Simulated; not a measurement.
**Fe: no result**

Fe is taken as an experimental structure (space group Im-3m), 1 atom in the cell. Source: COD entry 9002672, which need not be the ambient phase.

Level of theory: DFT, PBE, PAW, plane waves, scalar-relativistic (development build ahead of 0.2.0).

```yaml
crystal:
  lattice:
    - [-1.4302, 1.4302, 1.4302]
    - [1.4302, -1.4302, 1.4302]
    - [1.4302, 1.4302, -1.4302]
  atoms:
    - { symbol: Fe, position: [0.0, 0.0, 0.0], spin: 4.0 }
magnetization:
  spin_polarized: true
hamiltonian:
  xc: pbe
  pseudopotentials: { kind: paw }
basis:
  ecutwfc: 420
kpoints:
  mp_grid: { grid: [15, 15, 15] }
scf:
  occupations: { method: fermi_dirac, width: 0.05 }
  lower_state_search: "off"
  algorithm: density_mixing
  max_iter: 50
  mixing: { algorithm: anderson, ndim: 1, beta: 0.7, preconditioner: none }
output:
  forces: true
  stress: true
```

The starting density is a sum of atomic densities.

With one magnetic atom in the cell its copies can only be parallel; orders in a larger cell may lie lower. Only one magnetic start was run, with no search, so the state need not be the lowest.

The run was started with:
```sh
dft run input.yaml --threads 2 --pin off --max-ram 5120MiB --backend cpu --events-out ev --progress --plain --runs-dir out
```

It took 7.2 s on 2 threads of Intel(R) Xeon(R) 6975P-C (Granite Rapids), with other jobs on the host, peak memory 0.3 GiB.

| iteration | Harris–Foulkes energy + 4481 (eV) | largest residual (eV) | M (μB) | absolute moment (μB) |
| --- | --- | --- | --- | --- |
| 1 | 0.8343 | 9.85e-01 | 2.74 | 2.81 |
| 2 | 1.1755 | 1.02e+00 | 2.35 | 2.64 |
| 3 | 0.1859 | 1.69e+00 | 2.19 | 2.38 |
| 4 | -0.7960 | 5.82e+00 | 2.47 | 2.52 |
| 5 | -3.7176 | 1.74e+01 | 1.93 | 2.05 |
| 6 | -7.0639 | 5.03e+01 | 2.16 | 2.16 |
| 10 | -124.9703 | 2.67e+02 | 2.00 | 2.00 |
| 14 | -134.7966 | 2.85e+02 | 2.00 | 2.00 |
| 16 | -134.9463 | 2.86e+02 | 2.00 | 2.00 |
| 19 | -114.6740 | 2.86e+02 | 0.27 | 0.28 |
| 23 | -114.6808 | 2.86e+02 | 0.28 | 0.28 |
| 28 | -134.9994 | 2.86e+02 | 2.00 | 2.00 |
| 32 | -134.9968 | 2.86e+02 | 2.00 | 2.00 |
| 37 | -114.6813 | 2.86e+02 | 0.28 | 0.28 |
| 41 | -114.6805 | 2.86e+02 | 0.28 | 0.28 |
| 46 | -134.9922 | 2.86e+02 | 2.00 | 2.00 |
| 47 | -114.6805 | 2.86e+02 | 0.28 | 0.28 |
| 48 | -134.9904 | 2.86e+02 | 2.00 | 2.00 |
| 49 | -114.6802 | 2.86e+02 | 0.28 | 0.28 |
| 50 | -135.0129 | 2.86e+02 | 2.00 | 2.00 |

The run ends with: did not converge after 50 iterations: dr2 = 2.86e2 (threshold 1.00e-7), under the density mixer `anderson` [...]

What is the cause, and what cures it?

The run falls into a cycle of 2 steps and the residual stays around 3e+02 eV: the moment flips between about 0.28 and 2.00 μB, as each step overshoots and the next one undoes it. The setting at fault is “linear mixing, β 0.7, no preconditioner”: with the default settings (MSR1 mixing, preconditioner none) the same cell converges in 9 iterations, spin-polarised, site moments Fe1 2.27 μB, total 2.21 μB per cell, no gap on the k-mesh. The step is too long for the response of this metal; Kerker's filter doesn't cure it, so long-wavelength sloshing isn't the whole cause. Changes that cure it: a switch to direct minimisation allowed after 20 iterations, with a limit of 50 (26 iterations); mixing history raised to 8 (14 iterations). Makes the iteration stable but too slow for the limit: β lowered to 0.175 (not converged after 50 iterations). No help: Kerker preconditioner added (cycles, last residual 6e+00 eV).
